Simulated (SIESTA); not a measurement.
NiI2 under changes of volume

One of the cells (29.191 Å³/atom); the others are scaled copies at fixed shape and fractional positions:

```xyz
3
Lattice="1.9589 1.1310 6.5880 -1.9589 1.1310 6.5880 0.0000 -2.2619 6.5880" Properties=species:S:1:pos:R:3 pbc="T T T"
I     0.0000    0.0000   14.8230
I     0.0000    0.0000    4.9410
Ni    0.0000    0.0000    0.0000
```

* Program: SIESTA 5.4.2
* Functional: PBEsol
* Potentials or basis: PseudoDojo 0.4 standard (PBEsol files)
* Basis: DZP (energy shift 0.003 Ry; two zetas on semicore shells)
* Grid cutoff: 800 Ry
* Energy shift: 0.003 Ry
* k mesh: 8 × 8 × 8
* Occupations: fermi-dirac, width 0.05 eV
* Spin: collinear spin, ferromagnetic start
* Starting moments: [0.0, 0.0, 1.0] μB

| volume (Å³/atom) | energy over the lowest point (meV/atom) | pressure (GPa) | moment (μB per cell) | largest force (eV/Å) |
| --- | --- | --- | --- | --- |
| 26.901 | 0.00 | -0.8 | 1.86 | 0.705 |
| 27.473 | 4.15 | -1.7 | 1.90 | 0.804 |
| 28.046 | 11.53 | -2.5 | 1.92 | 0.894 |
| 29.191 | ? | ? | ? | ? |
| 29.763 | 49.42 | -4.5 | 1.97 | 1.112 |
| 30.335 | 66.46 | -5.1 | 1.98 | 1.172 |

Task: What does the run at 29.191 Å³/atom give?

Result: Energy over the lowest point 34.43 meV/atom; pressure -3.9 GPa; moment 1.96 μB per cell; largest force 1.045 eV/Å.

Worked out: A Birch-Murnaghan fit of order 3 (a polynomial in V^(-2/3)) to the other rows has its minimum at 26.52 Å³/atom, just outside them, with B0 = V·E''(V) = 49 GPa and B' = 4.1 at fixed shape and positions, which overstates the stiffness. It gives 34.43 meV/atom at 29.191 Å³/atom, against the run's 34.43, and -dE/dV = -3.9 GPa, against -3.9. A parabola through the other rows of the moment, of slope 0.0247 μB per Å³/atom there, gives 1.96 μB, against the run's 1.96.

Energies are extrapolated to zero smearing.

Caveats: short orbitals over semicore shells can move pressures by several GPa; the basis of atomic orbitals isn't converged, which shifts pressures, moduli and gaps; forces of over 1 eV/Å show positions far from the minimum, so gaps and moduli don't describe the material at rest (some runs).

Run times: 6 timed runs behind this (PBEsol single point; inputs of 3 atoms) took 3.8 to 4.4 min of wall time each (median 4 min), on one thread of Intel Xeon Platinum 8488C (Sapphire Rapids). Launch command of the longest: `siesta < NiI2.fdf > NiI2.out 2>&1`. The hosts were shared with other jobs, which can slow a run.
